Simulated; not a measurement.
Here is a calculation.

input.yaml

```yaml
crystal:
  lattice:
    - [6.015, -1.8465, 0.0]
    - [6.015, 1.8465, 0.0]
    - [-1.7803600742, 0.0, 6.1682021697]
  atoms:
    - { symbol: V, position: [0.098, 0.098, 0.7], spin: 2.0 }
    - { symbol: V, position: [0.902, 0.902, 0.3], spin: 2.0 }
    - { symbol: V, position: [0.195, 0.195, 0.275], spin: 2.0 }
    - { symbol: V, position: [0.805, 0.805, 0.725], spin: 2.0 }
    - { symbol: O, position: [0.262, 0.262, 0.627] }
    - { symbol: O, position: [0.738, 0.738, 0.373] }
    - { symbol: O, position: [0.066, 0.066, 0.405] }
    - { symbol: O, position: [0.934, 0.934, 0.595] }
    - { symbol: O, position: [0.137, 0.137, 0.009] }
    - { symbol: O, position: [0.863, 0.863, 0.991] }
    - { symbol: O, position: [0.358, 0.358, 0.271] }
    - { symbol: O, position: [0.642, 0.642, 0.729] }
hamiltonian:
  xc: pbe
  pseudopotentials: { kind: paw, core: large }
magnetization:
  spin_polarized: true
kpoints:
  mp_grid: { grid: [8, 8, 5] }
  band_path:
    path:
      - [[0.0, 0.0, 0.0], [0.5, 0.5, 1.0], [-0.914796534, -0.914796534, 2.0667543307], [0.5, 0.5, 0.5], [0.2887847709, 0.7112152291, 0.5]]
      - [[-0.2887847709, 0.2887847709, -0.5], [0.0, 0.0, -0.5], [1.914796534, 1.914796534, -1.0667543307]]
      - [[0.5, 0.5, 1.0], [0.391662365, 0.608337635, 1.0]]
      - [[-0.391662365, 0.391662365, 0.0], [0.0, 0.0, 0.0], [0.0, 0.5, 0.5]]
      - [[0.0, 0.5, 0.0], [0.0, 0.0, 0.0]]
    npoints: 10
scf:
  occupations: { method: fermi_dirac, width: 0.05 }
  n_extra_bands: 30
output:
  forces: true
  stress: true
  eigenvalues: true
  fatbands: false
```

Potentials or basis: built-in PAW.

Run with:

```sh
$ dft run input.yaml --threads 2 --pin off --max-ram 5120MiB --backend cpu --events-out ev --progress --plain --runs-dir out
```

Task: Estimate the absolute moment.

Result: 4.91 μB per cell.

Task: Predict the band gap on the k mesh.

Result: None (metal or under the smearing width).

Task: Predict the net moment.

Result: 4.00 μB per cell.

Forces in eV/Å, atoms in the order of the input:
```
V    0.481  0.000  0.265
V   -0.481  0.000 -0.265
V    0.657  0.000  1.903
V   -0.657  0.000 -1.903
O    0.343  0.000  2.054
O   -0.343  0.000 -2.054
O    0.098  0.000 -3.121
O   -0.098  0.000  3.121
O   -0.739  0.000 -0.211
O    0.739  0.000  0.211
O    0.114  0.000  0.152
O   -0.114  0.000 -0.152
```

Caveat: semilocal functionals often make such compounds metallic where correlation or magnetic order opens a gap, which also shifts bond lengths; forces of over 1 eV/Å show positions far from the minimum, so gaps and moduli don't describe the material at rest. With open d or f shells a metallic result of PBE can be an artefact of self-interaction; +U or a hybrid may open a gap.

The PBE band structure behind this (12 atoms in its input) took 2.8 min on 2 threads of Arm Neoverse V1, with a peak memory of 1.5 GiB. The host was shared with other jobs. The program was a development build.
